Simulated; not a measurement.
# Lattice dynamics at Γ of Sr2ZrO4 (I4/mmm)

Perturbation theory with PBEsol on the PBEsol cell, ground state and force constants on a 6×6×6 mesh. Calculated for a static, non-magnetic cell.

The symmetry is I4/mmm (No. 139, tetragonal); conventional cell a = 4.105 Å, c = 12.647 Å, 15.22 Å³ an atom. Sr is surrounded by 9 O at 2.37–2.91 Å; Zr is surrounded by 6 O at 2.05–2.10 Å; O is surrounded by 1 Zr at 2.10 Å and 5 Sr at 2.37–2.91 Å; O is surrounded by 2 Zr at 2.05 Å and 4 Sr at 2.77 Å.

```
Sr Zr O
1.0
    -2.05235    2.05235    6.32329
     2.05235   -2.05235    6.32329
     2.05235    2.05235   -6.32329
Sr Zr O
2 1 4
Cartesian
  0.0000 0.0000 4.4669
  0.0000 0.0000 8.1797
  0.0000 0.0000 0.0000
  0.0000 0.0000 2.0983
  0.0000 0.0000 10.5482
  0.0000 2.0524 0.0000
  2.0524 0.0000 0.0000
```

Optical modes without the longitudinal term (negative means imaginary):

| ω (cm⁻¹) | degeneracy | IR intensity, summed over the level ((D/Å)²/amu) |
| --- | --- | --- |
| -51 | 2 | 30.42 |
| 57 | 2 | 0.00 |
| 132 | 2 | 7.16 |
| 173 | 1 | 8.44 |
| 200 | 2 | 27.93 |
| 202 | 1 | 0.00 |
| 205 | 1 | 0.00 |
| 216 | 2 | 0.00 |
| 300 | 1 | 24.73 |
| 475 | 1 | 25.81 |
| 588 | 1 | 0.00 |
| 595 | 2 | 54.79 |

One optical level at Γ is imaginary (51i cm⁻¹, printed negative), so this structure is unstable at this level. Of the real levels 6 are infrared active, the strongest at 595 cm⁻¹.

The clamped-ion dielectric constant comes out as 4.22 along x and y, 4.34 along z. Born charges, averaged over directions: Sr +2.48, Zr +5.65, O -2.77 to -2.53 e.

Wall-clock times: PBE band structure (7 atoms), 5.4 s; PBE relaxation (7 atoms), 20 s; PBEsol relaxation (7 atoms), 30 s; PBEsol phonon run, 3.7 min. They ran on 4 threads of Arm Neoverse V2. Launch command: `dft run input.yaml --threads 4 --pin off --max-ram 6451MiB --backend cpu --events-out ev --progress --plain --runs-dir out`. This isn't a like-for-like benchmark. The hosts were shared, and the program was a development build.
